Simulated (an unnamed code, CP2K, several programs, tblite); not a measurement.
Energy against volume for an 8-atom cell of Cu₃SbSe₄ started from a crystallographic database, at fixed shape and fractional coordinates, computed by several methods (PBE and r2SCAN, where shown, with plane waves in the unnamed code); the cell shown is that of r2SCAN. With free coordinates or axes held, a curve is too stiff, and on another method's shape its minimum isn't the method's own volume. The symmetry is I-42m (No. 121, tetragonal); conventional cell a = 5.661 Å, c = 11.296 Å, 22.63 Å³ an atom. Cu has 4 Se at 2.41 Å; Cu has 4 Se at 2.40 Å; Sb has 4 Se at 2.60 Å; Se has 3 Cu at 2.40–2.41 Å and 1 Sb at 2.60 Å. Calculated for a static, non-magnetic cell. Energies count from each curve's lowest point; fits are third-order Birch-Murnaghan.

```cif
data_structure
_symmetry_space_group_name_H-M 'I-42m'
_symmetry_Int_Tables_number 121
_cell_length_a 5.6613
_cell_length_b 5.6613
_cell_length_c 11.2958
_cell_angle_alpha 90.000
_cell_angle_beta 90.000
_cell_angle_gamma 90.000
_cell_volume 362.03
loop_
_atom_site_label
_atom_site_type_symbol
_atom_site_symmetry_multiplicity
_atom_site_Wyckoff_symbol
_atom_site_fract_x
_atom_site_fract_y
_atom_site_fract_z
_atom_site_occupancy
Cu1 Cu 2 b 0.50000 0.50000 0.00000 1
Cu2 Cu 4 d 0.00000 0.50000 0.25000 1
Sb1 Sb 2 a 0.00000 0.00000 0.00000 1
Se1 Se 8 i 0.23485 0.23485 0.36651 1
```

PBE/SZV (CP2K), on the shape of the cell shown:

| V (Å³/atom) | E (meV/atom) |
| --- | --- |
| 19.912 | 398.42 |
| 21.269 | 215.94 |
| 22.627 | 99.11 |
| 23.985 | 31.13 |
| 25.342 | 0.00 |

The lowest point is an end point, so the minimum isn't bracketed.

light PBE (260 eV, its own mesh), on the shape of the cell shown:

| V (Å³/atom) | E (meV/atom) |
| --- | --- |
| 20.817 | 88.10 |
| 21.722 | 72.55 |
| 22.627 | 38.53 |
| 23.532 | 0.00 |
| 24.437 | 30.98 |
| 25.342 | 43.07 |

The points scatter about a smooth fit, as a low cutoff and a light mesh can make them, so no fit is quoted.

Question: GFN1-xTB (tblite), on the shape of the cell shown, as a cluster of 64 atoms at the zone centre, gives
```tsv
V (Å³/atom)	E (meV/atom)
19.912	97.87
21.269	22.65
22.627	0.00
23.985	15.33
25.342	58.62
```
What equilibrium volume and bulk modulus follow?

Answer: V₀ = 22.69 Å³ an atom and B₀ = 74 GPa.

PBE, on the shape of its own relaxed cell:

| V (Å³/atom) | E (meV/atom) |
| --- | --- |
| 22.005 | 17.29 |
| 22.707 | 4.09 |
| 23.409 | 0.00 |
| 24.111 | 3.69 |
| 24.814 | 13.96 |

V₀ = 23.41 Å³ an atom and B₀ = 59 GPa.

PBE/DZVP (CP2K), on the shape of the cell shown:

| V (Å³/atom) | E (meV/atom) |
| --- | --- |
| 19.912 | 171.25 |
| 21.269 | 66.78 |
| 22.627 | 14.48 |
| 23.985 | 0.00 |
| 25.342 | 13.13 |

V₀ = 23.95 Å³ an atom and B₀ = 57 GPa.

Wall times, where recorded: PBE single point in the unnamed code (11 runs, 8 atoms), 1.5 to 26 s each on 2 threads. They ran on Arm Neoverse V1. Each time covers all that its run computed. The hosts were shared, so the times are rough. The unnamed code was a development build.
